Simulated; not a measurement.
**Hf (P6_3/mmc) under several functionals**

**Measured values to compare with.**

“Reinvestigation of high pressure polymorphism in Hafnium metal”, 2014, arxiv:1405.0345 reports, for a bulk crystal of Hf at 300 K: lattice constant a 3.1975 Å.

Plane-wave DFT with scalar-relativistic PAW potentials. The same structure was relaxed (cell and atoms, symmetry kept) in separate runs at each level. No spin polarisation.

```tsv
level	cutoff (eV)	k mesh	V (Å³/atom)	a (Å)	c (Å)
PBE+D3(BJ)	420	15×15×8	21.846	3.171	5.017
r2SCAN	500	15×15×8	22.347	3.198	5.046
PBE	420	18×18×8	22.539	3.205	5.068
```

Q: Where does PBEsol (420 eV, k mesh 15×15×8) fall?

A: V (Å³/atom) 21.608, a (Å) 3.160, c (Å) 4.996. Its volume is the smallest of the set. The usual order of volumes, PBEsol < PBE, holds here (21.608, 22.539 Å³/atom). As a rule PBEsol, built on the gradient expansion of slowly varying densities, lies between LDA and PBE; PBE's stronger gradient term for exchange weakens bonds. Adding D3 to PBE changes the volume by -3.1 %; the term is attractive, so it pulls cells in. In metals the pairwise form ignores screening by the conduction electrons and often pulls in too far. r2SCAN lies 0.9 % under PBE in volume.

For PBE: Against the measured lattice constant a of Hf, 3.1975 Å (300 K; “Reinvestigation of high pressure polymorphism in Hafnium metal”, 2014, arxiv:1405.0345), the calculated 3.205 Å is off by +0.2 %. The calculations are for 0 K without zero-point motion, and in metals axial ratios are sensitive to mesh and smearing.

Spin–orbit coupling is left out, which can shift energies with elements as heavy as these.

Wall times with 2 atoms in the input: PBE+D3(BJ) cell relaxation, 23 s on 2 threads; PBE cell relaxation, 26 s on one thread; PBEsol cell relaxation, 28 s on 2 threads; r2SCAN cell relaxation, 75 s on 2 threads. They ran on Intel Xeon 6975P-C (Granite Rapids), where recorded. Each time covers all that its run computed. Some hosts were shared with other jobs. The program was a development build.
